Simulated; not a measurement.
LiBeBO$_{3}$ in the program, relaxation

Input:

```yaml
crystal:
  lattice:
    - [4.610868, 0.0, 0.0]
    - [2.262963, 4.085851, 0.0]
    - [1.814415, 1.48686, 5.386044]
  atoms:
    - { symbol: Li, position: [0.7419, 0.1288, 0.1632] }
    - { symbol: Li, position: [0.2581, 0.8712, 0.8368] }
    - { symbol: Be, position: [0.3572, 0.7275, 0.3424] }
    - { symbol: Be, position: [0.6428, 0.2725, 0.6576] }
    - { symbol: B, position: [0.0705, 0.403, 0.2692] }
    - { symbol: B, position: [0.9295, 0.597, 0.7308] }
    - { symbol: O, position: [0.1246, 0.688, 0.20826] }
    - { symbol: O, position: [0.8754, 0.312, 0.79174] }
    - { symbol: O, position: [0.3294, 0.0983, 0.2598] }
    - { symbol: O, position: [0.6706, 0.9017, 0.7402] }
    - { symbol: O, position: [0.2565, 0.5768, 0.66029] }
    - { symbol: O, position: [0.7435, 0.4232, 0.33971] }
kpoints:
  mp_grid: { grid: [5, 5, 4], shift: [0.5, 0.5, 0.5] }
magnetization:
  spin_polarized: false
scf:
  occupations: { method: fermi_dirac }
  lower_state_search: "off"
hamiltonian:
  pseudopotentials: { kind: paw }
  xc: pbe
basis:
  ecutwfc: 420
  fft_grid_basis: typed
relax:
  max_steps: 40
  cell: { p_target: 0.0 }
  f_tol: 0.03
output:
  forces: true
  stress: true
  eigenvalues: true
  populations: true
  elf: true
  write_potential: true
  volumetric_format: npy
  dos:
    e_range: [-12, 8]
    de: 0.05
    projected: { site_lists: { B: [B], Be: [Be], Li: [Li], O: [O] } }
  bader: false
checkpoint:
  read: saved_state
```

Run with:

```bash
dft run input.yaml --threads 2 --pin off --max-ram 3584MiB --backend cpu --events-out ev --progress --plain --runs-dir out
```

Origin of the cell: a database entry, scaled a little.

The smearing width isn't typed, so it takes its default of 0.1 eV.

The saved state is a converged single point of the same cell.

Steps («new basis» is an SCF on plane waves selected anew at the same cell):

```
step  ΔF (meV/atom)  max force component (eV/Å)  P (GPa)  volume (Å³)  SCF iterations   step was
   1            0.0                       0.421     4.58       101.47               5   accepted
   2           -2.1                       0.160     1.89       103.06               6   accepted
   3           -2.2                       0.123    -0.10       104.42               6   accepted
   4           -2.3                       0.047    -0.19       104.47               5   accepted
   5           -2.4                       0.015    -0.03       104.37               4   accepted
   6           -2.4                       0.013     0.00       104.36               5   accepted
   7           -3.7                       0.013     0.26       104.36               6  new basis
   8           -3.6                       0.017     0.05       104.79               5   accepted
   9           -3.6                       0.004     0.00       104.80               5   accepted
  10           -3.8                       0.004     0.01       104.80               5  new basis
  11           -3.7                       0.002     0.00       104.85               5   accepted
  12           -3.8                       0.002     0.00       104.85               4  new basis
```

Step 1, with forces in eV/Å:

```xyz
12
Lattice="4.611 0.000 0.000 2.263 4.086 0.000 1.814 1.487 5.386" Properties=species:S:1:pos:R:3:forces:R:3 pbc="T T T" step=1
Li    4.008    0.769    0.879    0.055    0.019   -0.008
Li    4.680    4.804    4.507   -0.055   -0.019    0.008
Be    3.915    3.482    1.844    0.025   -0.087    0.114
Be    4.774    2.091    3.542   -0.025    0.087   -0.114
B     1.725    2.047    1.450   -0.197   -0.173    0.037
B     6.963    3.526    3.936    0.197    0.173   -0.037
O     2.509    3.121    1.122    0.258    0.421   -0.213
O     6.179    2.452    4.264   -0.258   -0.421    0.213
O     2.213    0.788    1.399    0.216   -0.200   -0.065
O     6.476    4.785    3.987   -0.216    0.200    0.065
O     3.686    3.338    3.556    0.304   -0.005   -0.047
O     5.002    2.234    1.830   -0.304    0.005    0.047
```

Step 2, with forces in eV/Å:

```xyz
12
Lattice="4.624 -0.004 0.004 2.266 4.101 0.009 1.823 1.502 5.437" Properties=species:S:1:pos:R:3:forces:R:3 pbc="T T T" step=2
Li    4.026    0.773    0.890    0.029    0.009   -0.007
Li    4.687    4.826    4.561   -0.029   -0.009    0.007
Be    3.927    3.496    1.876   -0.008   -0.041    0.047
Be    4.786    2.103    3.574    0.008    0.041   -0.047
B     1.730    2.056    1.467   -0.056   -0.118    0.092
B     6.982    3.543    3.984    0.056    0.118   -0.092
O     2.521    3.137    1.139    0.076    0.160   -0.112
O     6.192    2.462    4.311   -0.076   -0.160    0.112
O     2.224    0.793    1.419    0.066    0.008   -0.055
O     6.489    4.806    4.031   -0.066   -0.008    0.055
O     3.698    3.357    3.594    0.103   -0.006   -0.030
O     5.015    2.242    1.857   -0.103    0.006    0.030
```

Step 3, with forces in eV/Å:

```xyz
12
Lattice="4.639 -0.003 0.002 2.274 4.116 0.014 1.827 1.515 5.472" Properties=species:S:1:pos:R:3:forces:R:3 pbc="T T T" step=3
Li    4.044    0.783    0.895    0.014    0.003   -0.009
Li    4.696    4.845    4.594   -0.014   -0.003    0.009
Be    3.941    3.513    1.892   -0.007   -0.005    0.035
Be    4.798    2.115    3.597    0.007    0.005   -0.035
B     1.739    2.069    1.494   -0.054   -0.056   -0.123
B     7.000    3.559    3.995    0.054    0.056    0.123
O     2.531    3.154    1.150    0.001    0.005    0.029
O     6.208    2.474    4.339   -0.001   -0.005   -0.029
O     2.233    0.803    1.431    0.003    0.044    0.021
O     6.506    4.825    4.058   -0.003   -0.044   -0.021
O     3.707    3.372    3.611   -0.048   -0.007   -0.033
O     5.032    2.256    1.877    0.048    0.007    0.033
```

Step 4, with forces in eV/Å:

```xyz
12
Lattice="4.638 -0.004 0.001 2.273 4.115 0.012 1.825 1.511 5.475" Properties=species:S:1:pos:R:3:forces:R:3 pbc="T T T" step=4
Li    4.042    0.782    0.892    0.002   -0.005   -0.005
Li    4.695    4.841    4.596   -0.002    0.005    0.005
Be    3.938    3.511    1.893   -0.015   -0.001    0.010
Be    4.799    2.112    3.595    0.015    0.001   -0.010
B     1.734    2.066    1.482    0.020   -0.007    0.047
B     7.003    3.557    4.006   -0.020    0.007   -0.047
O     2.528    3.152    1.147   -0.014   -0.012   -0.011
O     6.209    2.470    4.341    0.014    0.012    0.011
O     2.231    0.801    1.430   -0.013    0.015   -0.014
O     6.506    4.821    4.058    0.013   -0.015    0.014
O     3.707    3.369    3.612   -0.017   -0.006   -0.010
O     5.030    2.253    1.876    0.017    0.006    0.010
```

Step 7, with forces in eV/Å:

```xyz
12
Lattice="4.637 -0.004 -0.001 2.272 4.114 0.010 1.822 1.511 5.472" Properties=species:S:1:pos:R:3:forces:R:3 pbc="T T T" step=7
Li    4.040    0.781    0.889    0.001   -0.001   -0.004
Li    4.691    4.840    4.592   -0.001    0.001    0.004
Be    3.935    3.509    1.890   -0.006   -0.001    0.013
Be    4.796    2.111    3.591    0.006    0.001   -0.013
B     1.733    2.064    1.484   -0.003   -0.009   -0.003
B     6.998    3.556    3.998    0.003    0.009    0.003
O     2.526    3.150    1.145    0.000    0.004   -0.007
O     6.205    2.471    4.336    0.000   -0.004    0.007
O     2.229    0.800    1.427    0.003    0.002   -0.004
O     6.502    4.821    4.054   -0.003   -0.002    0.004
O     3.703    3.368    3.607   -0.005   -0.003   -0.013
O     5.028    2.253    1.874    0.005    0.003    0.013
```

Step 8, with forces in eV/Å:

```xyz
12
Lattice="4.634 -0.003 -0.004 2.271 4.115 0.015 1.818 1.519 5.499" Properties=species:S:1:pos:R:3:forces:R:3 pbc="T T T" step=8
Li    4.036    0.784    0.887    0.009    0.002    0.003
Li    4.687    4.846    4.623   -0.009   -0.002   -0.003
Be    3.931    3.513    1.903    0.001    0.003    0.008
Be    4.792    2.117    3.607   -0.001   -0.003   -0.008
B     1.732    2.067    1.493    0.004   -0.013    0.003
B     6.991    3.563    4.016   -0.004    0.013   -0.003
O     2.525    3.151    1.150    0.004    0.011   -0.003
O     6.198    2.478    4.360   -0.004   -0.011    0.003
O     2.227    0.803    1.431   -0.004   -0.009    0.000
O     6.496    4.827    4.078    0.004    0.009    0.000
O     3.695    3.373    3.618    0.017   -0.001    0.003
O     5.028    2.257    1.892   -0.017    0.001   -0.003
```

Step 12, with forces in eV/Å:

```xyz
12
Lattice="4.632 -0.004 -0.006 2.270 4.115 0.013 1.815 1.517 5.502" Properties=species:S:1:pos:R:3:forces:R:3 pbc="T T T" step=12
Li    4.035    0.783    0.886    0.000    0.000   -0.001
Li    4.681    4.845    4.623    0.000    0.000    0.001
Be    3.927    3.512    1.903   -0.001    0.001   -0.001
Be    4.789    2.116    3.605    0.001   -0.001    0.001
B     1.730    2.066    1.494    0.001    0.001    0.000
B     6.986    3.563    4.015   -0.001   -0.001    0.000
O     2.522    3.151    1.149    0.001   -0.001    0.000
O     6.194    2.478    4.359   -0.001    0.001    0.000
O     2.224    0.801    1.432    0.000   -0.001    0.000
O     6.492    4.828    4.077    0.000    0.001    0.000
O     3.693    3.373    3.617    0.002   -0.001    0.000
O     5.024    2.255    1.891   -0.002    0.001    0.000
```

| Property | Result |
| --- | --- |
| Free energy lowered by | 3.8 meV/atom |
| Volume change | 3.33 % |
| Final pressure | 0.00 GPa |
| Relaxation steps listed | 12 |
| Formation energy (elements under the same functional, gases as molecules, uncorrected) | -2.503 eV/atom |

Caveats: the relaxation held the start's symmetry, so the end may be a saddle point.

It ran for 90 s on 2 threads of Arm Neoverse V1 (shared host), peak memory 0.49 GiB, from a saved density.
